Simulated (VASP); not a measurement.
# BiSe (P-3m1) in VASP: single point with PBE

Aim: the single point of BiSe with PBE.

All numbers are computed with VASP 6.6.1; they aren't measurements. Logs are shortened: lines on timing, memory, paths and dates and some standing lists are left out, and cuts for length are marked.

## Step 1: The crystal as given

The structure is trigonal, space group P-3m1 (No. 164). Conventional cell: a = 4.228 Å, b = 4.228 Å, c = 24.147 Å, α = 90.00°, β = 90.00°, γ = 120.00°. Bi (site symmetry 3m) has 3 Bi at 3.01 Å as nearest neighbours. Around Bi (site symmetry 3m) lie 6 Se at 2.89 to 3.08 Å. Around Bi (site symmetry 3m) lie 6 Se at 2.87 to 3.11 Å. Se (site symmetry 3m) has 3 Bi at 2.89 Å as nearest neighbours. Se (site symmetry 3m) has 6 Bi at 3.08 to 3.11 Å as nearest neighbours. Se (site symmetry 3m) has 3 Bi at 2.87 Å as nearest neighbours.

The cell is a database's computed one.

## Step 2: Single point, PBE

File INCAR:

```
SYSTEM = BiSe
PREC = Accurate
ENCUT = 520
EDIFF = 1E-6
ISMEAR = 0
SIGMA = 0.1
LREAL = .False.
LASPH = .True.
NELM = 100
ALGO = Fast
ISIF = 2
LWAVE = .False.
LCHARG = .False.
GGA = PE
NBANDS = 75
```

File KPOINTS:

```
regular mesh
0
Gamma
  6 6 1
  0 0 0
```

File POSCAR:

```
BiSe
1.0
    4.2275529436      0.0000000000      0.0000000000
   -2.1137764718      3.6611682450      0.0000000000
    0.0000000000      0.0000000000     24.1473309700
Bi Se
6 6
Direct
    0.6666666700      0.3333333300      0.4635894000
    0.3333333300      0.6666666700      0.5364106000
    0.6666666700      0.3333333300      0.7149416700
    0.3333333300      0.6666666700      0.2850583300
    0.0000000000      0.0000000000      0.8724136500
    0.0000000000      0.0000000000      0.1275863500
    0.0000000000      0.0000000000      0.6512135400
    0.0000000000      0.0000000000      0.3487864600
    0.6666666700      0.3333333300      0.2073315200
    0.3333333300      0.6666666700      0.7926684800
    0.6666666700      0.3333333300      0.9346567300
    0.3333333300      0.6666666700      0.0653432700
```

Potentials or basis: VASP PAW PBE potentials, release 64 (Bi_d, Se).

On the command line:

```
$ cat potpaw_PBE.64/Bi_d/POTCAR potpaw_PBE.64/Se/POTCAR > POTCAR
$ mpirun -np 1 vasp_std > vasp.out
```

OUTCAR:

```text
SYSTEM = BiSe
   PREC = Accurate
   ENCUT = 520
   EDIFF = 1E-6
   ISMEAR = 0
   LREAL = .False.
   LASPH = .True.
   NELM = 100
   ISIF = 2
   GGA = PE

 ion  position               nearest neighbor table
   1  0.667  0.333  0.464-   2 3.01   2 3.01   2 3.01
   2  0.333  0.667  0.536-   1 3.01   1 3.01   1 3.01
   3  0.667  0.333  0.715-   7 2.89   7 2.89   7 2.89  10 3.08  10 3.08  10 3.08
   4  0.333  0.667  0.285-   8 2.89   8 2.89   8 2.89   9 3.08   9 3.08   9 3.08
   5  0.000  0.000  0.872-  11 2.87  11 2.87  11 2.87  10 3.11  10 3.11  10 3.11
   6  0.000  0.000  0.128-  12 2.87  12 2.87  12 2.87   9 3.11   9 3.11   9 3.11
   7  0.000  0.000  0.651-   3 2.89   3 2.89   3 2.89
   8  0.000  0.000  0.349-   4 2.89   4 2.89   4 2.89
   9  0.667  0.333  0.207-   4 3.08   4 3.08   4 3.08   6 3.11   6 3.11   6 3.11
  10  0.333  0.667  0.793-   3 3.08   3 3.08   3 3.08   5 3.11   5 3.11   5 3.11
  11  0.667  0.333  0.935-   5 2.87   5 2.87   5 2.87
  12  0.333  0.667  0.065-   6 2.87   6 2.87   6 2.87

  LATTYP: Found a hexagonal cell.
 ALAT       =     4.2275529436
 C/A-ratio  =     5.7118932139

  Lattice vectors:

 A1 = (   4.2275529436,   0.0000000000,   0.0000000000)
 A2 = (  -2.1137764718,   3.6611682450,   0.0000000000)
 A3 = (   0.0000000000,   0.0000000000,  24.1473309700)

Analysis of symmetry for initial positions (statically):
=====================================================================
 Subroutine PRICEL returns:
 Original cell was already a primitive cell.

 Routine SETGRP: Setting up the symmetry group for a
 hexagonal supercell.

 Subroutine GETGRP returns: Found 12 space group operations
 (whereof 12 operations were pure point group operations)
 out of a pool of 24 trial point group operations.

The static configuration has the point symmetry D_3d.

Analysis of symmetry for dynamics (positions and initial velocities):
=====================================================================
 Subroutine PRICEL returns:
 Original cell was already a primitive cell.

 Routine SETGRP: Setting up the symmetry group for a
 hexagonal supercell.

 Subroutine GETGRP returns: Found 12 space group operations
 (whereof 12 operations were pure point group operations)
 out of a pool of 24 trial point group operations.

The dynamic configuration has the point symmetry D_3d.

 Subroutine INISYM returns: Found 12 space group operations
 (whereof 12 operations are pure point group operations),
 and found     1 'primitive' translations

----------------------------------------------------------------------------------------

                                     Primitive cell

  volume of cell :     373.7471

  direct lattice vectors                    reciprocal lattice vectors
     4.227552944  0.000000000  0.000000000     0.236543460  0.136568430  0.000000000
    -2.113776472  3.661168245  0.000000000     0.000000000  0.273136860  0.000000000
     0.000000000  0.000000000 24.147330970     0.000000000  0.000000000  0.041412444

  length of vectors
     4.227552944  4.227552944 24.147330970     0.273136860  0.273136860  0.041412444

  position of ions in fractional coordinates (direct lattice)
     0.666666670  0.333333330  0.463589400
     0.333333330  0.666666670  0.536410600
     0.666666670  0.333333330  0.714941670
     0.333333330  0.666666670  0.285058330
     0.000000000  0.000000000  0.872413650
     0.000000000  0.000000000  0.127586350
     0.000000000  0.000000000  0.651213540
     0.000000000  0.000000000  0.348786460
     0.666666670  0.333333330  0.207331520
     0.333333330  0.666666670  0.792668480
     0.666666670  0.333333330  0.934656730
     0.333333330  0.666666670  0.065343270

  ion indices of the primitive-cell ions
   primitive index   ion index
                 1           1
                 2           2
                 3           3
                 4           4
                 5           5
                 6           6
                 7           7
                 8           8
                 9           9
                10          10
                11          11
                12          12

----------------------------------------------------------------------------------------

 KPOINTS: regular mesh

Automatic generation of k-mesh.
 Grid dimensions read from file:
 generate k-points for:    6    6    1

 Generating k-lattice:

  Cartesian coordinates                     Fractional coordinates (reciprocal lattice)
     0.039423910  0.022761405  0.000000000     0.166666667 -0.000000000  0.000000000
     0.000000000  0.045522810  0.000000000     0.000000000  0.166666667  0.000000000
     0.000000000  0.000000000  0.041412444     0.000000000  0.000000000  1.000000000

  Length of vectors
     0.045522810  0.045522810  0.041412444

  Shift w.r.t. Gamma in fractional coordinates (k-lattice)
     0.000000000  0.000000000  0.000000000

 Subroutine IBZKPT returns following result:
 ===========================================

 Found      7 irreducible k-points:

 Following reciprocal coordinates:
            Coordinates               Weight
  0.000000  0.000000  0.000000      1.000000
  0.166667 -0.000000  0.000000      6.000000
  0.333333  0.000000  0.000000      6.000000
  0.500000  0.000000  0.000000      3.000000
  0.166667  0.166667  0.000000      6.000000
  0.333333  0.166667  0.000000     12.000000
  0.333333  0.333333  0.000000      2.000000
   k-points           NKPTS =      7   k-points in BZ     NKDIM =      7   number of bands    NBANDS=     75
   number of dos      NEDOS =    301   number of ions     NIONS =     12
   total plane-waves  NPLWV = 184320
   dimension x,y,z NGX =    32 NGY =   32 NGZ =  180
   dimension x,y,z NGXF=    64 NGYF=   64 NGZF=  360
   ions per type =               6   6
   NGX,Y,Z   is equivalent  to a cutoff of  12.58, 12.58, 12.39 a.u.
   NGXF,Y,Z  is equivalent  to a cutoff of  25.17, 25.17, 24.78 a.u.
 SYSTEM =  BiSe
   PREC   = accura    normal or accurate (medium, high low for compatibility)
   ISTART =      0    job   : 0-new  1-cont  2-samecut
   ICHARG =      2    charge: 1-file 2-atom 10-const
   ISPIN  =      1    spin polarized calculation?
   LNONCOLLINEAR =      F non collinear calculations
   LSORBIT =      F    spin-orbit coupling
   LASPH  =      T    aspherical Exc in radial PAW
   ENCUT  =  520.0 eV  38.22 Ry    6.18 a.u.   7.86  7.86 44.90*2*pi/ulx,y,z
   NELM   =    100;   NELMIN=  2; NELMDL= -5     # of ELM steps
   EDIFF  = 0.1E-05   stopping-criterion for ELM
   LREAL  =      F    real-space projection
   EDIFFG = 0.1E-04   stopping-criterion for IOM
   NSW    =      0    number of steps for IOM
   IBRION =     -1    ionic relax: 0-MD 1-quasi-New 2-CG
   NFREE  =      0    steps in history (QN), initial steepest desc. (CG)
   ISIF   =      2    stress and relaxation
   ISYM   =      2    0-nonsym 1-usesym 2-fastsym
   POTIM  = 0.5000    time-step for ionic-motion
   TEBEG  =    0.0;   TEEND  =   0.0 temperature during run
   PSTRESS=    0.0 pullay stress
   NELECT =     126.0000    total number of electrons
   NUPDOWN=      -1.0000    fix difference up-down
   EMIN   =  10.00;   EMAX   =-10.00  energy-range for DOS
   EFERMI =   0.00;   METHOD = LEGACY
   ISMEAR =     0;   SIGMA  =   0.10  broadening in eV -4-tet -1-fermi 0-gaus
   EFERMI_NEDOS =   21; number of points for ismear=-14 and -15
   IALGO  =     68    algorithm
   IMIX   =      4    mixing-type and parameters
     AMIX     =   0.40;   BMIX     =  1.00
     AMIX_MAG =   1.60;   BMIX_MAG =  1.00
  volume/ion in A,a.u.               =      31.15       210.18
  Fermi-wavevector in a.u.,A,eV,Ry     =   1.139390  2.153135 17.663212  1.298209
  Thomas-Fermi vector in A             =   2.276093
   LORBIT       =      0    0 simple, 1 ext, 2 COOP (PROOUT), +10 PAW based schemes
   GGA     = PE    functional components
   LHFCALC =     F    Hartree Fock is set to
   AEXX    =    0.0000 exact exchange contribution
   IVDW    =     0    specifies the selected vdW correction
   LEPSILON=     F    determine dielectric tensor
   LRPA    =     F    only Hartree local field effects (RPA)
 non-spin polarized calculation
 RMM-DIIS sequential band-by-band and
 Gauss-broadening in eV      SIGMA  =   0.10
  energy-cutoff  :      520.00
  volume of cell :      373.75
 maximum number of plane-waves:     10080
 NGX is ok and might be reduce to    32
   NGX = 15   NGY = 15   NGZ = 89

 number of electron     126.0000008 magnetization

 Free energy of the ion-electron system (eV)
  ---------------------------------------------------
  ext. energy  EPLUGINS =         0.00000000
  ---------------------------------------------------
  free energy    TOTEN  =       -48.18334986 eV

  energy without entropy =      -48.17902604  energy(sigma->0) =      -48.18118795

 E-fermi :   5.2293     XC(G=0):  -9.2113

 val. band max:        4.7360310071   @ k =   0.1667  -0.0000   0.0000
 cond. band min:       5.2401891539   @ k =   0.0000   0.0000   0.0000
 fundamental gap:      0.5041581468
 Fermi energy:         5.2293249079

 k-point     1 :       0.0000    0.0000    0.0000
  band No.  band energies     occupation
      1     -18.5787      2.00000
      2     -18.5787      2.00000
      3     -18.5787      2.00000
      4     -18.5787      2.00000
      5     -18.5750      2.00000
      6     -18.5750      2.00000
[... 67 lines left out ...]
     74       6.9814      0.00000
     75       7.6787      0.00000

 k-point     2 :       0.1667   -0.0000    0.0000
  band No.  band energies     occupation
      1     -18.5817      2.00000
      2     -18.5817      2.00000
      3     -18.5776      2.00000
      4     -18.5776      2.00000
      5     -18.5737      2.00000
      6     -18.5737      2.00000
[... 67 lines left out ...]
     74       7.5411      0.00000
     75       8.0099      0.00000

 k-point     3 :       0.3333    0.0000    0.0000
  band No.  band energies     occupation
      1     -18.5894      2.00000
      2     -18.5894      2.00000
      3     -18.5842      2.00000
      4     -18.5842      2.00000
      5     -18.5698      2.00000
      6     -18.5698      2.00000
[... 67 lines left out ...]
     74       8.1102      0.00000
     75       8.6086      0.00000

 k-point     4 :       0.5000    0.0000    0.0000
  band No.  band energies     occupation
      1     -18.5938      2.00000
      2     -18.5938      2.00000
      3     -18.5880      2.00000
      4     -18.5880      2.00000
      5     -18.5720      2.00000
      6     -18.5720      2.00000
[... 67 lines left out ...]
     74       8.2687      0.00000
     75       8.6231      0.00000

 k-point     5 :       0.1667    0.1667    0.0000
  band No.  band energies     occupation
      1     -18.5844      2.00000
      2     -18.5844      2.00000
      3     -18.5800      2.00000
      4     -18.5800      2.00000
      5     -18.5702      2.00000
      6     -18.5702      2.00000
[... 67 lines left out ...]
     74       8.0654      0.00000
     75       8.2893      0.00000

 k-point     6 :       0.3333    0.1667    0.0000
  band No.  band energies     occupation
      1     -18.5882      2.00000
      2     -18.5881      2.00000
      3     -18.5831      2.00000
      4     -18.5831      2.00000
      5     -18.5701      2.00000
      6     -18.5701      2.00000
[... 67 lines left out ...]
     74       8.2682      0.00000
     75       8.4219      0.00000

 k-point     7 :       0.3333    0.3333    0.0000
  band No.  band energies     occupation
      1     -18.5822      2.00000
      2     -18.5822      2.00000
      3     -18.5782      2.00000
      4     -18.5782      2.00000
      5     -18.5769      2.00000
      6     -18.5769      2.00000
[... 67 lines left out ...]
     74       8.6440      0.00000
     75       8.8105      0.00000

------------------------ aborting loop because EDIFF is reached ----------------------------------------

  FORCE on cell =-STRESS in cart. coord.  units (eV):
  Direction    XX          YY          ZZ          XY          YZ          ZX
  --------------------------------------------------------------------------------------
  -------------------------------------------------------------------------------------
  Total        2.8285358      2.8285358      2.3077256     -0.0000000      0.0000000      0.0000000
  in kB       12.1253527     12.1253527      9.8927462     -0.0000000      0.0000000      0.0000000
  external PRESSURE =      11.3811505 kB  Pullay stress =       0.0000000 kB

 VOLUME and BASIS-vectors are now :
 -----------------------------------------------------------------------------
  energy-cutoff  :      520.00
  volume of cell :      373.75
      direct lattice vectors                 reciprocal lattice vectors
     4.227552944  0.000000000  0.000000000     0.236543460  0.136568430  0.000000000
    -2.113776472  3.661168245  0.000000000     0.000000000  0.273136860  0.000000000
     0.000000000  0.000000000 24.147330970     0.000000000  0.000000000  0.041412444

 POSITION                                       TOTAL-FORCE (eV/Angst)
 -----------------------------------------------------------------------------------
      2.11378      1.22039     11.19445        -0.000000      0.000000     -0.271895
     -0.00000      2.44078     12.95288         0.000000     -0.000000      0.271895
      2.11378      1.22039     17.26393         0.000000      0.000000      0.143380
     -0.00000      2.44078      6.88340         0.000000      0.000000     -0.143380
      0.00000      0.00000     21.06646         0.000000      0.000000     -0.082930
      0.00000      0.00000      3.08087         0.000000     -0.000000      0.082930
      0.00000      0.00000     15.72507         0.000000      0.000000     -0.237206
      0.00000      0.00000      8.42226         0.000000      0.000000      0.237206
      2.11378      1.22039      5.00650        -0.000000      0.000000      0.025910
     -0.00000      2.44078     19.14083         0.000000     -0.000000     -0.025910
      2.11378      1.22039     22.56947         0.000000     -0.000000      0.177797
     -0.00000      2.44078      1.57787        -0.000000      0.000000     -0.177797
 -----------------------------------------------------------------------------------
    total drift:                               -0.000000     -0.000000      0.000000

  FREE ENERGIE OF THE ION-ELECTRON SYSTEM (eV)
  ---------------------------------------------------
  free  energy   TOTEN  =       -48.1833498650 eV

  energy  without entropy=      -48.1790260357  energy(sigma->0) =      -48.18118795
```

It took 2.6 min on 1 thread of Intel Xeon 6975P-C (Granite Rapids), shared host; peak memory 0.5 GiB.

What came out:

| Quantity | Value |
| --- | --- |
| Free energy | -48.1833 eV |
| Pressure | 1.1 GPa |
| Largest force | 0.272 eV/Å |
| Band gap on the k mesh | none (metal or under the smearing width) |

Forces on the atoms (eV/Å):
```
Bi   0.000  0.000 -0.272
Bi   0.000  0.000  0.272
Bi   0.000  0.000  0.143
Bi   0.000  0.000 -0.143
Bi   0.000  0.000 -0.083
Bi   0.000  0.000  0.083
Se   0.000  0.000 -0.237
Se   0.000  0.000  0.237
Se   0.000  0.000  0.026
Se   0.000  0.000 -0.026
Se   0.000  0.000  0.178
Se   0.000  0.000 -0.178
```

Caveat: spin-orbit coupling is left out, which moves the levels of the heavy elements; this functional lacks dispersion, which binds the layers, so the pressure and a relaxed spacing across them are unreliable.
